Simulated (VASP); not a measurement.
# Li: DFT settings for training a machine-learned force field, 7 variants

Li, Im-3m (no. 229), 16 atoms in the cell. PBE, machine-learned force field (training under varied DFT settings); PAW potentials Li (PBE set).

| k mesh | DFT setting moved | Force error on the training data (meV/Å) | Energy error on the training data (meV/atom) | Change of the training forces when computed anew to a tighter threshold (meV/Å) | MD steps with a DFT calculation | MD steps | Time (s) |
|---|---|---|---|---|---|---|---|
| 3 × 3 × 3 | as recommended | 9.1 | 0.256 | 0.16 | 106 | 2000 | 116 |
| 1 × 1 × 1 | Gamma point alone | 19.5 | 0.499 | 0.14 | 100 | 2000 | 49 |
| 4 × 4 × 4 | denser mesh | 3.9 | 0.132 | 0.18 | 93 | 2000 | 152 |
| 3 × 3 × 3 | wider smearing | 3.9 | 0.127 | 0.18 | 90 | 2000 | 92 |
| 3 × 3 × 3 | loose EDIFF | 9.4 | 0.273 | 1.01 | 110 | 2000 | 82 |
| 3 × 3 × 3 | no real-space projectors, PREC=Accurate | 9.6 | 0.273 | 0.07 | 105 | 2000 | 178 |
| 3 × 3 × 3 | low cutoff | 9.5 | 0.268 | 0.86 | 105 | 2000 | 85 |

Limits: Each row's error is against its own DFT data and its own structures: it shows how well they can be learned, not how right they are.

## Input of the first row

INCAR.step1:
```
ALGO = Normal ; EDIFF = 1E-6
ENCUT = 200 ; GGA = PE
IBRION = 0 ; ISIF = 2
ISMEAR = 1 ; ISYM = 0
KPAR = 8 ; LANGEVIN_GAMMA = 10
LASPH = T ; LCHARG = F
LREAL = Auto ; LWAVE = F
MDALGO = 3 ; ML_LMLFF = T
ML_MB = 1200 ; ML_MCONF = 600
ML_MODE = train ; NELM = 80
NELMIN = 4 ; NSW = 2000
NWRITE = 0 ; POTIM = 1.5
PREC = Normal ; RANDOM_SEED = 80475 0 0
SIGMA = 0.15 ; TEBEG = 150
TEEND = 300
```

INCAR.step2:
```
LCHARG = F ; LWAVE = F
ML_LMLFF = T ; ML_MODE = refit
```

INCAR.step3:
```
ALGO = Normal ; EDIFF = 1E-7
ENCUT = 200 ; GGA = PE
IBRION = 11 ; ISIF = 2
ISMEAR = 1 ; ISYM = 0
KPAR = 8 ; LASPH = T
LCHARG = F ; LREAL = Auto
LWAVE = F ; NELM = 80
NELMIN = 4 ; NSW = 5
PREC = Normal ; SIGMA = 0.15
```

KPOINTS.step1:
```
k-points
0
Gamma
  3 3 3
```

KPOINTS.step2:
```
k-points
0
Gamma
  1 1 1
```

POSCAR.fr:
```
  0.947807182448    0.923463058593    0.984376779660
  0.431605167143    0.944080712246    0.965367129368
  0.944501955412    0.476767667944    0.026633608721
  0.915809124795    0.927512528217    0.505898100967
  0.161631132822    0.181957838613    0.246312523264
  0.411975088942    0.432969445160    0.986373371580
  0.469137493760    0.964648335496    0.520755856922
  0.698399712009    0.195120694128    0.229508746709
  0.902992981452    0.436720439255    0.468162699343
  0.187063846316    0.709014190907    0.258780627765
  0.145372111123    0.216689255086    0.730251440966
  0.444609614405    0.417853468851    0.475301051367
  0.668371153782    0.705039802962    0.223978424479
  0.709104265280    0.215138618695    0.750624535614
  0.161649104529    0.674065624125    0.741506741794
  0.682826852746    0.646937066456    0.740189623263

  0.890045884668    0.967361046663    0.914797311000
  0.375034678706    0.934374489665    0.971490495206
  0.940177146569    0.393743443966    0.942830695314
  0.867297090904    0.918035878057    0.425010320204
  0.158386843099    0.151874434611    0.234005586714
  0.372247339196    0.430817300563    0.983852950717
  0.416662054427    0.888337696603    0.463304682336
  0.591531880394    0.168268934227    0.218511404121
  0.932674897315    0.449138965418    0.468368317467
  0.148924611402    0.697674399944    0.213489366803
  0.172233248303    0.149539062096    0.660782528094
  0.399588766554    0.464601984500    0.467245559773
  0.661891879642    0.634209641595    0.180294442902
  0.609375336171    0.205473777310    0.717582717487
  0.152361497524    0.673155558520    0.724895901225
  0.677277619664    0.662250453271    0.757176887092

  0.746841093758    0.088873864786    0.955216112050
  0.256843037749    0.092397942771    0.954903009954
  0.803156969284    0.557147474073    0.993352014347
  0.754471412862    0.066599554448    0.484641379705
  0.053888333968    0.305992704890    0.212828506849
  0.211591118561    0.584601720865    0.958157153775
  0.317387688953    0.072784401060    0.468924801159
  0.489798960611    0.323139147114    0.240547788081
  0.744186140055    0.540960283926    0.524611078084
  0.001785288799    0.865743035742    0.250204607192
  0.011397634760    0.310362909915    0.749397852346
  0.227038183281    0.573261734653    0.471694185398
  0.488965878967    0.811903634677    0.215678133523
  0.484288571106    0.312090409994    0.767484648274
  0.007058993629    0.843988639543    0.760481279288
  0.500859510741    0.791264619335    0.733708694037

  0.734445917453    0.086026964677    0.023137676316
  0.242530418767    0.026002525139    0.963691136908
  0.781894245550    0.464097550382    0.018969060408
  0.754115383950    0.083733367197    0.438978898750
  0.032836209132    0.249357234070    0.251146889141
  0.214573445546    0.548888791210    0.953451613013
  0.222371480207    0.965470190204    0.466626142671
  0.425492772789    0.306725687479    0.210865339253
  0.800987047569    0.507755269670    0.453936529066
  0.003099911658    0.802751445498    0.225092803412
  0.025796870209    0.229221862013    0.730212201447
  0.205301523489    0.575931765718    0.551591525899
  0.496940317633    0.742240046530    0.207503179633
  0.542370684299    0.292697377934    0.727818546872
  0.884537504635    0.768534519392    0.772465359435
  0.491003217232    0.827898147730    0.762389105272
```

POSCAR.step1:
```
Li
1.0
    7.018600000000      0.000000000000      0.000000000000
    0.000000000000      7.018600000000      0.000000000000
    0.000000000000      0.000000000000      7.018600000000
Li
16
Direct
   -0.006855481936     -0.011321565517     -0.002123172331
    0.503594265848      0.009711736236      0.000937848568
   -0.004724423565      0.493291137646      0.006400813017
    0.013975291736      0.002331822094      0.489456626700
    0.241808065380      0.263678104656      0.251734383842
    0.485192475630      0.499284505233     -0.009944085488
    0.494620396426     -0.004171821930      0.493902088408
    0.754730673955      0.249460696105      0.244961121095
    0.003501876385      0.507094195199      0.485954264058
    0.247805287724      0.741615871917      0.248519745606
    0.238977128657      0.250176876249      0.749676125657
    0.497398303785      0.491041576624      0.496613082406
    0.740670541974      0.738414708806      0.251921628807
    0.740516485300      0.260004525984      0.756125902509
    0.232921237633      0.752326351718      0.740581740282
    0.750282596702      0.750372997400      0.733001483587
```

POSCAR.step2:
```
Li
1.0
    7.0186000000      0.0000000000      0.0000000000
    0.0000000000      7.0186000000      0.0000000000
    0.0000000000      0.0000000000      7.0186000000
Li
16
Direct
    0.0000000000      0.0000000000      0.0000000000
    0.5000000000      0.0000000000      0.0000000000
    0.0000000000      0.5000000000      0.0000000000
    0.0000000000      0.0000000000      0.5000000000
    0.2500000000      0.2500000000      0.2500000000
    0.5000000000      0.5000000000      0.0000000000
    0.5000000000      0.0000000000      0.5000000000
    0.7500000000      0.2500000000      0.2500000000
    0.0000000000      0.5000000000      0.5000000000
    0.2500000000      0.7500000000      0.2500000000
    0.2500000000      0.2500000000      0.7500000000
    0.5000000000      0.5000000000      0.5000000000
    0.7500000000      0.7500000000      0.2500000000
    0.7500000000      0.2500000000      0.7500000000
    0.2500000000      0.7500000000      0.7500000000
    0.7500000000      0.7500000000      0.7500000000
```

POSCAR.step3:
```
Li
1.0
    7.018600000000      0.000000000000      0.000000000000
    0.000000000000      7.018600000000      0.000000000000
    0.000000000000      0.000000000000      7.018600000000
Li
16
Direct
    0.967470455691      0.991016204192      0.989922213275
    0.502341177812      0.983977181164      0.017783684260
    0.982457457615      0.496955165096      0.009779839977
    0.973594142804      0.005718406975      0.450009399764
    0.265036864828      0.247162136035      0.249291175688
    0.477275335294      0.502006224372      0.980941527564
    0.466570419484      0.004009591188      0.500416213461
    0.748403134450      0.271423938640      0.236965454783
    0.009894599256      0.501994125066      0.503551244052
    0.244444683358      0.756975059061      0.247466805213
    0.217024373763      0.238808691951      0.763027268369
    0.470958850537      0.507532818167      0.507157229698
    0.711370566121      0.732229599822      0.263069313406
    0.726315750036      0.252718596922      0.728896644370
    0.228040556536      0.742185497857      0.763444986372
    0.724057302287      0.726783661016      0.737785898737
```

Commands (each step's output is kept before the next begins):
```
cat potpaw_PBE.64/Li/POTCAR > POTCAR
# POSCAR: the crystal's sites, moved at random by about 0.06 A along each axis
cp INCAR.step1 INCAR
cp KPOINTS.step1 KPOINTS
cp POSCAR.step1 POSCAR
mpirun -np 8 vasp_std > vasp.out
cp ML_ABN ../ML_AB.mesh
cp ML_ABN ML_AB
cp INCAR.step2 INCAR
cp KPOINTS.step2 KPOINTS
cp POSCAR.step2 POSCAR
mpirun -np 8 vasp_gam > vasp.out
# POSCAR.fr: 4 further structures after the one in POSCAR, taken evenly from ML_AB
cp INCAR.step3 INCAR
cp KPOINTS.step1 KPOINTS
cp POSCAR.step3 POSCAR
mpirun -np 8 vasp_std < POSCAR.fr > vasp.out
```

Changes of the last row against the first:
```
(steps 1 and 3)
- ENCUT = 200
+ ENCUT = 110
```

VASP 6.6.1 took 116 s on 8 cores (Intel Xeon 6975P-C (Granite Rapids)), a shared host.
